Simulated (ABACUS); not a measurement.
# TaS2 under changes of volume

One of the cells (20.351 Å³/atom); the others are scaled copies at fixed shape and fractional positions:

```
Ta S
1.0
     1.66881    0.96349    6.32841
    -1.66881    0.96349    6.32841
     0.00000   -1.92698    6.32841
Ta S
1 2
Cartesian
  0.0000 0.0000 3.1658
  0.0000 0.0000 7.9443
  0.0000 0.0000 11.0457
```

Measurements of this composition are mostly on another form, of space group No. 194.

```yaml
Program: ABACUS 3.10.1
Functional: PBE
Potentials_or_basis: PseudoDojo NC SR 0.4.1 PBE standard
Cutoff: 789 eV
Density_cutoff: 3157 eV
Basis: plane waves
k_mesh: 9 × 9 × 9
Occupations: fermi-dirac, width 0.05 eV
Spin: no spin polarisation
```

```csv
volume (Å³/atom),energy over the lowest point (meV/atom),pressure (GPa),largest force (eV/Å)
19.130,?,?,?
19.537,20.78,7.0,0.838
19.944,6.90,4.0,0.497
20.351,0.21,1.3,0.182
20.758,0.00,-1.1,0.114
21.165,5.64,-3.3,0.392
21.572,16.54,-5.2,0.644
```

**Question.** What does the run at 19.130 Å³/atom give?

**Answer.** Energy over the lowest point 42.63 meV/atom; pressure 10.3 GPa; largest force 1.208 eV/Å.

Worked out: A Birch-Murnaghan fit of order 3 (a polynomial in V^(-2/3)) to the other rows has its minimum at 20.57 Å³/atom with B0 = V·E''(V) = 122 GPa and B' = 4.2 at fixed shape and positions, which overstates the stiffness. It gives 42.65 meV/atom at 19.130 Å³/atom, against the run's 42.63, and -dE/dV = 10.3 GPa, against 10.3.

Energies are extrapolated to zero smearing.

Caveats: forces of over 1 eV/Å show positions far from the minimum, so gaps and moduli don't describe the material at rest (some runs).

Time and hardware: 7 timed runs behind this (PBE equation of state; inputs of 3 atoms) took 25 to 44 s of wall time each (median 37 s), on 4 MPI ranks of AMD EPYC 9R45 (Zen 5). Launch command: `OMP_NUM_THREADS=1 mpirun -np 4 abacus > log`. The hosts were shared, so the times are rough.
